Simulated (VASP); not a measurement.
Wanted: the native input for a VASP 6.6.1 run.

| Property | Result |
| --- | --- |
| Task | relaxation of cell and atoms |
| Functional | PBEsol |
| Potentials or basis | VASP PAW PBE potentials, release 64 (Cs_sv, Ca_sv, H) |
| Cutoff | 600 eV |
| k mesh | 6 × 6 × 6 |
| Occupations | gaussian, width 0.02 eV |
| Spin | no spin polarisation |
| Dipole correction | no |
| Further INCAR settings | ALGO = Fast; EDIFF = 1e-07; IBRION = 2; EDIFFG = -0.005; NSW = 100; ISIF = 3 |

The structure of CsCaH3 lies in POSCAR:

```
CsCaH3
1.0
    4.6211860000      0.0000000000      0.0000000000
    0.0000000000      4.6211860000      0.0000000000
    0.0000000000      0.0000000000      4.6211860000
Cs Ca H
1 1 3
Direct
    0.0000000000      0.0000000000      0.0000000000
    0.5000000000      0.5000000000      0.5000000000
    0.5000000000      0.0000000000      0.5000000000
    0.0000000000      0.5000000000      0.5000000000
    0.5000000000      0.5000000000      0.0000000000
```

The cell comes from a database or a generator and needn't be the stable form of this composition.

These files were run (other wordings do the same):

INCAR

```
SYSTEM = CsCaH3
PREC = Accurate
ENCUT = 600
EDIFF = 1E-7
ISMEAR = 0
SIGMA = 0.02
LREAL = .False.
LASPH = .True.
NELM = 100
ALGO = Fast
ISIF = 3
LWAVE = .False.
LCHARG = .False.
GGA = PS
IBRION = 2
NSW = 100
EDIFFG = -0.005
```

KPOINTS

```
Automatic mesh
0
Gamma
  6 6 6
  0 0 0
```

Potentials or basis: VASP PAW PBE potentials, release 64 (Cs_sv, Ca_sv, H).

Run with:

```sh
$ cat potpaw_PBE.64/Cs_sv/POTCAR potpaw_PBE.64/Ca_sv/POTCAR potpaw_PBE.64/H/POTCAR > POTCAR
$ mpirun -np 1 vasp_std > vasp.out
```

It gave:

- Relaxed volume: 18.79 Å³/atom
- Relaxed cell: a = 4.546 Å, b = 4.546 Å, c = 4.546 Å, α = 90.00°, β = 90.00°, γ = 90.00°
- Space group after relaxing (to 0.05 Å): Pm-3m (No. 221)
- Energy gained by relaxing: 3.5 meV/atom
- Ionic steps: 4
- Pressure after relaxing: 0.0 GPa
- Band gap on the k mesh: 2.87 eV, direct

Caveat: the PAW data sets were made with another functional, which shifts forces and pressure a little; spin-orbit coupling is left out, which moves the levels of the heavy elements.

It took 71 s on 1 thread of Intel(R) Xeon(R) 6975P-C (Granite Rapids), with other jobs on the host, peak memory 0.27 GiB.
